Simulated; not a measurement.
# Elastic constants of PIr2 at 3 GPa (stress–strain coefficients): input and output

All numbers below come from an electronic-structure code, DFT PBEsol, scalar-relativistic, plane waves, PAW.

Launched with:
```bash
dft run input.yaml --threads 1 --pin off --max-ram 3072MiB --backend cpu --events-out ev --progress --plain --runs-dir out
```

Input (bare energies are in eV):
```yaml
crystal:
  lattice:
    - [0.0, 2.7580168373, 2.7580168373]
    - [2.7580168373, 0.0, 2.7580168373]
    - [2.7580168373, 2.7580168373, 0.0]
  atoms:
    - { symbol: P, position: [0.0, 0.0, 0.0] }
    - { symbol: Ir, position: [0.25, 0.25, 0.25] }
    - { symbol: Ir, position: [0.75, 0.75, 0.75] }
basis:
  ecutwfc: 420
kpoints:
  mp_grid: { grid: [14, 14, 14] }
hamiltonian:
  xc: pbesol
scf:
  occupations: { method: fermi_dirac, width: 0.15 }
output:
  forces: true
  stress: true
  eigenvalues: true
elastic:
  mode: relaxed_ion
  amplitude: 0.005
  stencil: two_point
```

From the output:
```
--- Elastic constants: 2 strain directions × 2 members + reference (group order 48) ---
  dense FFT box of the reference and of every strained cell: 27×27×27
  strains applied: 11, 23; error gains: componentwise 1.00 (the most a stress slope's error grows in a printed constant), spectral 1.73 (1 for all six strains in a standard setting)
  C = ∂σ_k/∂η_j (tension-positive GPa; Voigt order 11 22 33 23 13 12):
       648.693    153.658    153.658      0.000     -0.000     -0.000
       153.658    648.693    153.658     -0.000      0.000      0.000
       153.658    153.658    648.693      0.000      0.000     -0.000
        -0.000      0.000      0.000     56.049      0.000     -0.000
         0.000      0.000     -0.000     -0.000     56.049      0.000
         0.000     -0.000      0.000      0.000      0.000     56.049
  reference stress σ⁰ (GPa):     -3.004     -3.004     -3.004     -0.000      0.000      0.000
  C* (energy form; C + prestress term) asymmetry max|C*_kj − C*_jk| = 2.842e-14 GPa — a small one proves nothing (zero by symmetry where the batch's group is 432, −43m or m−3m); a large one is finite-difference/SCF noise where every solve ...
  moduli (Voigt/Reuss/Hill, GPa): K = 318.67/318.67/318.67   G = 132.64/81.16/106.90   E = 288.44   ν = 0.349
  mechanically stable: yes (min eigenvalue of sym C = 56.05 GPa)
  strain η (Voigt 11):  stress-route row diagonal C_11 = 648.69 GPa, energy-path curvature d²(F+E_count+ΔE)/dδ²/Ω₀ = 648.59 GPa
         δ    σ_11 (GPa) F (eV) n_scf n_hpsi n_pw
    -5.000e-3      -6.3228      -24339.4510455       9  111249    869   relax 0 steps, max|allowed force component| 1.11e-16 eV/Å
     5.000e-3       0.1641      -24339.4589783       7   90950    869   relax 0 steps, max|allowed force component| 1.11e-16 eV/Å
  strain η (Voigt 23):  stress-route row diagonal C_44 = 56.05 GPa, energy-path curvature d²(F+E_count+ΔE)/dδ²/Ω₀ = 57.55 GPa
         δ    σ_23 (GPa) F (eV) n_scf n_hpsi n_pw
    -5.000e-3      -0.2802      -24339.4569477       8  156567    869   relax 3 steps, max|allowed force component| 8.80e-8 eV/Å
     5.000e-3       0.2802      -24339.4569477       8  155171    869   relax 2 steps, max|allowed force component| 1.04e-6 eV/Å
```

Time: 3 min on 1 thread of Arm Neoverse V1, with other jobs on the host, peak memory 0.62 GiB.

In a metal, frequencies and elastic constants depend on the k mesh and the smearing, soft modes and shear constants most. Spin–orbit coupling is left out, which can shift energies with elements as heavy as these.